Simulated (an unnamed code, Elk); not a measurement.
**NaH (Fm-3m): several responses side by side**

The conventional cell has a = 4.791 Å, b = 4.791 Å, c = 4.791 Å, α = 90.00°, β = 90.00°, γ = 90.00°. Na (atom 1) has 6 H at 2.40 Å as nearest neighbours. Around H (atom 2) lie 6 Na at 2.40 Å.

The unnamed code runs use the cell relaxed by PAW under their functional, Elk runs the cell as listed.

(1) What are its gap and electron mass? (PBEsol, all-electron LAPW in the unnamed code, scalar-relativistic; a = 4.791 Å; k mesh 8×8×8, fixed occupations, basis error target 1 meV/atom)

(2) How far does TB-mBJ open the gap? (TB-mBJ, all-electron APW+lo in Elk 11.2.3 with local patches, scalar-relativistic; a = 4.880 Å; k mesh 16×16×16, Fermi-Dirac smearing of 0.027 eV, RKmax 7.5; semilocal: PBEsol on 16×16×16)

(3) How stiff is it? (PBEsol, all-electron LAPW in the unnamed code, scalar-relativistic; a = 4.791 Å; k mesh 8×8×8, strains of ±0.005, fixed occupations, basis error target 1 meV/atom)

Answers

(1) Kohn-Sham band edges (the gap between refined extrema, the direct gap on the fine mesh): gap = 3.61 eV, least direct gap = 4.52 eV, electron conductivity mass = 0.462 mₑ, ε∞ without local fields (PAW) = 3.34.

(2) Kohn-Sham gaps on a k mesh: semilocal gap = 3.52 eV, TB-mBJ gap = 6.54 eV, c = 1.35.

(3) Elastic moduli (Hill averages, relaxed ions; θ_D from sound speeds over directions): B = 24.0 GPa, G = 20.4 GPa, C11 = 47.5 GPa, C44 = 22.5 GPa, ν = 0.168, θ_D = 513 K.

Known limits: semilocal gaps are low, and light masses and ε∞ follow the gap (band edges); TB-mBJ has no energy functional, levels alone carry meaning (TB-mBJ).

Run times (inputs of 2 atoms), wall time on one thread of various Arm Neoverse and Intel Xeon processors: PBEsol band structure in the unnamed code (2 runs), 14 s each; PBEsol elastic-constant run in the unnamed code, 24 s. The times give a sense of scale. The hosts were shared, and the unnamed code was a development build.
